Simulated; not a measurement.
The system is Ba2NF.

```
Ba F N
1.0
     4.10820    0.00000    0.00000
     0.00000    4.10820    0.00000
     0.00000    0.00000    5.59876
Ba F N
2 1 1
Direct
  0.50000 0.50000 0.50000
  0.00000 0.00000 0.00000
  0.50000 0.50000 0.00000
  0.00000 0.00000 0.50000
```

The cell comes from a database or a generator and needn't be the stable form of this composition.

| Quantity | Value |
| --- | --- |
| Program | unnamed code |
| Task | single point |
| Functional | PBE |
| Potentials or basis | built-in PAW |
| Cutoff | 420 eV (not typed: the program's choice for these potentials) |
| k mesh | 7 × 7 × 5 |
| Occupations | fermi-dirac, width 0.05 eV |
| Spin | no spin polarisation |

On this cell: pressure -0.9 GPa; largest force under 0.003 eV/Å; band gap on the k mesh none (metal or under the smearing width).

The same run follows on a disturbed copy (atoms moved at random, drawn with an rms of 0.05 Å):

```
CELL_PARAMETERS angstrom
4.10820 0.00000 0.00000
0.00000 4.10820 0.00000
0.00000 0.00000 5.59876
ATOMIC_POSITIONS crystal
Ba 0.49939 0.50213 0.50735
Ba 0.99768 0.99411 0.00427
F 0.49732 0.49521 0.00564
N 0.00353 0.01079 0.49300
```

Problem. What changes?

Solution. The energy (extrapolated to zero smearing) moves by -1.7 meV/atom; pressure -1.0 GPa; largest force 0.264 eV/Å; band gap on the k mesh none (metal or under the smearing width).

Forces on the atoms (eV/Å):
```
Ba  -0.027 -0.088 -0.092
Ba  -0.018 -0.030  0.262
F    0.011  0.027 -0.040
N    0.034  0.091 -0.131
```

Stress tensor (GPa, compression positive):
```
-0.60  0.03 -0.02
 0.03 -0.64 -0.07
-0.02 -0.07 -1.73
```

The energy falls, though the first cell shows no forces: that form is unstable against this distortion, unless noise or another electronic state is at work.

Of two timed runs behind this (PBE single point; inputs of 4 atoms), the shorter needed 4.2 s of wall time and the longer 23 s, on 2 threads of Intel Xeon at 2.5 GHz (Skylake/Cascade Lake). Launch command: `dft run input.yaml --threads 2 --pin off --max-ram 5120MiB --backend cpu --events-out ev --progress --plain --runs-dir out`. The hosts were shared with other jobs. The program was a development build.
